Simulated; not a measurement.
Calculated with an electronic-structure code: CsIO3, settings compared

Run with:

```bash
dft run input.yaml --threads 1 --pin off --max-ram 2560MiB --backend cpu --events-out ev --progress --plain --runs-dir out
```

The input file (plane waves):

```yaml
crystal:
  lattice:
    - [4.686349, 0.0, 0.0]
    - [0.0, 4.686349, 0.0]
    - [0.0, 0.0, 4.686349]
  atoms:
    - { symbol: Cs, position: [0.0, 0.0, 0.0] }
    - { symbol: I, position: [0.5, 0.5, 0.5] }
    - { symbol: O, position: [0.0, 0.0, 0.5] }
    - { symbol: O, position: [0.5, 0.0, 0.0] }
    - { symbol: O, position: [0.0, 0.5, 0.0] }
  symmetry: { tolerance: 0.0003 }
kpoints:
  mp_grid: { grid: [4, 4, 4], shift: [0, 0, 0] }
magnetization:
  spin_polarized: false
scf:
  occupations: { method: fermi_dirac }
hamiltonian:
  pseudopotentials: { kind: paw }
  xc: pbe
basis:
  ecutwfc: 420
output:
  forces: true
  stress: true
  eigenvalues: true
```

Origin of the cell: a database entry, scaled a little.

The smearing width isn't typed, so it takes its default of 0.1 eV.

Output of this run (shortened):

```
SCF iter   1: F=—  HF=-14873.450343 eV  Δρ=2.23e-2  dr2=7.53e-1
SCF iter   2: F=—  HF=-14873.388626 eV  Δρ=1.49e-2  dr2=5.55e-2
SCF iter   3: F=—  HF=-14873.375413 eV  Δρ=2.37e-3  dr2=2.04e-2
SCF iter   4: F=—  HF=-14873.373637 eV  Δρ=7.81e-4  dr2=2.25e-3
SCF iter   5: F=—  HF=-14873.373421 eV  Δρ=1.49e-4  dr2=6.24e-5
SCF iter   6: F=—  HF=-14873.373194 eV  Δρ=1.80e-5  dr2=6.47e-7
SCF iter   7: F=-14873.373194 eV  HF=-14873.373194 eV  Δρ=5.40e-6  dr2=7.14e-8
SCF 1 converged in 7 iterations: F = -14873.373194 eV  dr2 = 7.14e-8
SCF converged after 7 iterations
Free energy (F): -14873.373194 eV
Harris-Foulkes:  -14873.373194 eV  (|F-HF|=6.43e-8)
Internal energy: -14873.105597 eV  (E = F + TS)
E sigma→0 (E₀):  -14873.239396 eV
Entropy (-TS):   -0.267597 eV (-53.519 meV/atom)
Fermi energy:    4.866959 eV
--- Per-component energies (eV) ---
  E_band       = -461.623990
  E_kinetic    = 840.412168
  E_local      = -3038.313198  (includes V_loc(G=0)·N_el)
  E_nonlocal   = 83.678087
  E_hartree    = 1357.930935
  E_xc         = -517.518379
  E_vxc        = -529.437862  (∫ρ·V_xc dr)
  E_paw        = -10349.897259  (= ΣΔE_a)
  E_vpaw       = -533.826766  (= ΣTr[D̂ρ^β])
  E_aug_tail   = 0.006793  (compensation charges beyond the density's cutoff)
  E_ewald      = -3249.404743
  E_smearing   = -0.267597  (= −TS)
  Σ components = -14873.373194   (vs F -14873.373194, Δ=0.00e0)
--- Forces (eV/Å), atoms counted from 1 ---
  atom   1  Cs    -0.000000     0.000000     0.000000
  atom   2  I      0.000000     0.000000     0.000000
  atom   3  O      0.000000     0.000000    -0.000000
  atom   4  O     -0.000000    -0.000000     0.000000
  atom   5  O      0.000000    -0.000000    -0.000000
  max |Σ_I F_I| component: 0.0 eV/Å
--- Stress (GPa, compression-positive) ---
       -2.910841      -0.000000       0.000000
       -0.000000      -2.910841       0.000000
        0.000000       0.000000      -2.910841
  P = ⅓ Tr σ = -2.9108 GPa (-29.108 kbar)
```

The same input was run again with these changes:

1. `kpoints.mp_grid.grid` [4, 4, 4] → [2, 2, 2]
2. `scf.occupations.method` fermi_dirac → methfessel_paxton; `scf.occupations.width` default → 0.15; `basis.ecutwfc` 420 → "200 eV"
3. `kpoints.mp_grid.shift` [0, 0, 0] → [0.5, 0.5, 0.5]
4. `accuracy` default → low

```
 run        end  SCF iterations  P (GPa)  max force component (eV/Å)  gap on mesh (eV)  moment (μB)  ΔE(σ→0) (meV/atom)
base  converged               7    -2.91                       0.000              none            –                   0
   1  converged               7    -5.05                       0.000              none            –             -324.69
   2  converged               9   -11.22                       0.000              none            –             5593.51
   3  converged               7    -2.89                       0.000              none            –              -88.51
   4  converged               7    -2.91                       0.000              none            –                0.00
```

Energies are compared only where functional, datasets, charge and starting cell are the same.

Not properties of the system: run 1 (too coarse or loose: `kpoints.mp_grid.grid` = [2, 2, 2]), run 2 (too coarse or loose: `basis.ecutwfc` = "200 eV").

Caveats of the base run: no spin, though holes on the anions or broken bonds may carry moments; no spin-orbit coupling, though heavy elements are present; the k mesh is coarse if the cell is a metal.

Run 2: the cutoff lies below the datasets' advice.

The base run took 1.5 s of wall time on 1 CPU thread(s) of a shared host, from the program's own first density.
